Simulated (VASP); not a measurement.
Crystal: Ni3Sn4.

```
Sn Ni
1.0
     6.10700   -2.03000    0.00000
     6.10700    2.03000    0.00000
    -1.35078    0.00000    5.04117
Sn Ni
4 3
Direct
  0.57140 0.57140 0.31360
  0.42860 0.42860 0.68640
  0.82820 0.82820 0.18770
  0.17180 0.17180 0.81230
  0.78530 0.78530 0.66310
  0.21470 0.21470 0.33690
  0.00000 0.00000 0.00000
```

- Program: VASP 6.6.1
- Task: single point
- Functional: PBE
- Potentials or basis: VASP PAW PBE potentials, release 64 (Sn_d, Ni)
- Cutoff: 520 eV
- k mesh: 7 × 7 × 5
- Occupations: fermi-dirac, width 0.05 eV
- Spin: collinear spin, ferromagnetic start
- Starting moments: [0.0, 0.0, 0.0, 0.0, 1.0, 1.0, 1.0] μB

On this cell: pressure 2.9 GPa; largest force 0.084 eV/Å; net moment 0.00 μB per cell; band gap on the k mesh none (metal or under the smearing width).

The same run follows on a disturbed copy (atoms moved at random, drawn with an rms of 0.05 Å):

```
Sn Ni
1.0
     6.10700   -2.03000    0.00000
     6.10700    2.03000    0.00000
    -1.35078    0.00000    5.04117
Sn Ni
4 3
Direct
  0.56660 0.57997 0.31892
  0.42719 0.42361 0.68573
  0.82604 0.83549 0.18424
  0.16692 0.17083 0.80239
  0.78763 0.77863 0.66199
  0.21404 0.21347 0.33260
  0.00701 0.00472 0.00146
```

Problem. What changes?

Solution. The energy (extrapolated to zero smearing) moves by +5.9 meV/atom; pressure 3.1 GPa; largest force 0.552 eV/Å; net moment 0.00 μB per cell; band gap on the k mesh none (metal or under the smearing width).

Forces in eV/Å, atoms in the order of the input:
```
Sn  -0.084 -0.218 -0.276
Sn   0.110  0.006  0.126
Sn  -0.125 -0.075  0.030
Sn   0.264 -0.023  0.213
Ni   0.121  0.112 -0.016
Ni   0.256  0.093 -0.056
Ni  -0.541  0.105 -0.021
```

Stress tensor (GPa, compression positive):
```
 3.52  0.15 -0.78
 0.15  2.52 -0.14
-0.78 -0.14  3.13
```

Of two timed runs behind this (PBE single point; inputs of 7 atoms), the shorter took 26 min of wall time and the longer 53 min, on one MPI rank of Intel Xeon Platinum 8375C (Ice Lake). Launch command: `mpirun -np 1 vasp_std > vasp.out`. The hosts were shared, so the times are rough.
